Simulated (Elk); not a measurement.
**BaF2: a single-point run**

Aim: a sound single-point run of BaF2.

Method: DFT, PBEsol, all-electron APW+lo, Dirac cores, scalar-relativistic bands, in Elk 11.2.3 with local patches.

**What is known from experiment.**

EXAFS at the Ba L₃ edge on powdered undoped crystal at 300 K gives Ba–F 2.685 Å, Ba–Ba 4.384 Å and third-shell Ba–F 5.141 Å, each ± 0.014 Å and identical to the crystallographic distance tabulated beside it [1]. Thermal expansion and zero-point motion lengthen these distances by roughly 0.4% over a static lattice, or about 0.01 Å in the first shell and 0.02 Å in the third.

In the crossluminescence excitation spectrum of a cleaved single crystal at 300 K, transitions from the Ba 5p core band to the conduction band set in at 18.1 eV [1]. This is not the fundamental gap, which opens from the F 2p states. Spin-orbit splitting raises the upper 5p level, lowering the onset by roughly 0.7 eV relative to a calculation without it; electron–hole attraction lowers it further.

Far-infrared spectra of films on a (111) BaF₂ substrate show the substrate phonon at 186 cm⁻¹ [2], where the transverse optical mode is usually found.

Ellipsometry of an evaporated film about 660 Å thick on chromium gives a best-fit index of 1.456 ± 0.002 at the mercury green line [3], lower than the index of the bulk crystal by roughly 0.02.

Sources

[1] "Effect of local environment on crossluminescence kinetics in SrF2:Ba and CaF2:Ba solid solutions" (2015, arXiv:1506.02325)
[2] "Interband absorption edge in topological insulators Bi$_2$(Te$_{1-x}$Se$_x$)$_3$" (2017, arXiv:1711.08177)
[3] "Treasure of the Past VII: Measurement of the Thickness and Refractive Index of Very Thin Films and the Optical Properties of Surfaces by Ellipsometry" (2001, doi:10.6028/jres.106.025)

The runs below aren't set against these values.

## (1) The system as given

It takes space group Fm-3m (No. 225, cubic). The conventional cell has a = 6.200 Å, b = 6.200 Å, c = 6.200 Å, α = 90.00°, β = 90.00°, γ = 90.00°. Ba (site symmetry m-3m) is surrounded by 8 F at 2.68 Å. F (site symmetry -43m) is surrounded by 4 Ba at 2.68 Å.

As a file:

```
CELL_PARAMETERS angstrom
0.00000 3.10005 3.10005
3.10005 0.00000 3.10005
3.10005 3.10005 0.00000
ATOMIC_POSITIONS crystal
Ba 0.00000 0.00000 0.00000
F 0.25000 0.25000 0.25000
F 0.75000 0.75000 0.75000
```

## (2) Running it

Contents of elk.in:

```
tasks
  0

xctype
  22

rgkmax
  7.0

gmaxvr
  12.0

lmaxapw
  8

lmaxo
  6

lmaxi
  3

nrmtscf
  1.5

nempty
  5

epspot
  1e-06

epsengy
  1e-05

maxscl
  100

lradstp
  4

swidth
  0.001

sppath
  './'

avec
  0.00000000000 5.85824547265 5.85824547265
  5.85824547265 0.00000000000 5.85824547265
  5.85824547265 5.85824547265 0.00000000000

atoms
  2
  'Ba.in'
  1
  0.000000000000 0.000000000000 0.000000000000   0.000 0.000 0.000
  'F.in'
  2
  0.250000000000 0.250000000000 0.250000000000   0.000 0.000 0.000
  0.750000000000 0.750000000000 0.750000000000   0.000 0.000 0.000

ngrid
  6 6 6
```

Elk's species files are used as shipped, but for the radius rmt:

```
Ba.in: 0.267261E-06    2.8100    58.1865    700    : rminsp, rmt, rmaxsp, nrmt
F.in: 0.666667E-06    2.0000    28.4379    300    : rminsp, rmt, rmaxsp, nrmt
```

On the command line:

```sh
> OMP_NUM_THREADS=1 elk
```

**Question.** How will this run end, and is anything wrong with its input?

The program refused the input before any cycle. The line that matters: «Error(readinput): invalid block name : ngrid  »

The parser met a name that isn't among its keywords: a slip in spelling.

As a rule, spell the key as the program lists it.
